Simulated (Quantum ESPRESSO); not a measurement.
YHSe:

```
Y Se H
1.0
     3.84093    0.00000    0.00000
    -1.92047    3.32634    0.00000
     0.00000    0.00000    3.91555
Y Se H
1 1 1
Cartesian
  0.0000 0.0000 0.0000
  1.9205 1.1088 1.9578
  0.0000 2.2176 0.0000
```

The cell comes from a database or a generator and needn't be the stable form of this composition.

| Property | Result |
| --- | --- |
| Program | Quantum ESPRESSO 7.5 |
| Task | single point |
| Functional | PBE |
| Potentials or basis | SSSP 1.3 efficiency PBE |
| Cutoff | 816 eV |
| Density cutoff | 6531 eV |
| k mesh | 8 × 8 × 7 |
| Occupations | fermi-dirac, width 0.05 eV |
| Spin | no spin polarisation |

On this cell: pressure 0.1 GPa; largest force under 0.003 eV/Å; band gap on the k mesh 1.59 eV, indirect (least direct gap 2.00 eV).

The same run follows on a disturbed copy (atoms moved at random, drawn with an rms of 0.05 Å):

```
Y Se H
1.0
     3.84093    0.00000    0.00000
    -1.92047    3.32634    0.00000
     0.00000    0.00000    3.91555
Y Se H
1 1 1
Direct
  0.00076 0.98959 0.01589
  0.66298 0.32891 0.49321
  0.33237 0.66637 0.98697
```

What does the disturbed cell give?

The energy moves by +10.3 meV/atom; pressure 0.5 GPa; largest force 0.611 eV/Å; band gap on the k mesh 1.62 eV, indirect (least direct gap 2.01 eV).

Forces on the atoms (eV/Å):
```
Y   -0.207  0.184 -0.545
Se   0.122 -0.070  0.438
H    0.085 -0.114  0.107
```

Stress tensor (GPa, compression positive):
```
 0.50 -0.03  0.11
-0.03  0.40 -0.07
 0.11 -0.07  0.53
```

Caveats: an odd mesh through Γ misses points on the zone boundary, where band edges often lie.

Cost: of two timed runs behind this (PBE single point; inputs of 3 atoms), the shorter took 32 s of wall time and the longer 2 min, on one thread of Arm Neoverse V2. Launch command of the longer: `OMP_NUM_THREADS=1 pw.x -in pw.in > pw.out`. The hosts were shared, so the times are rough.
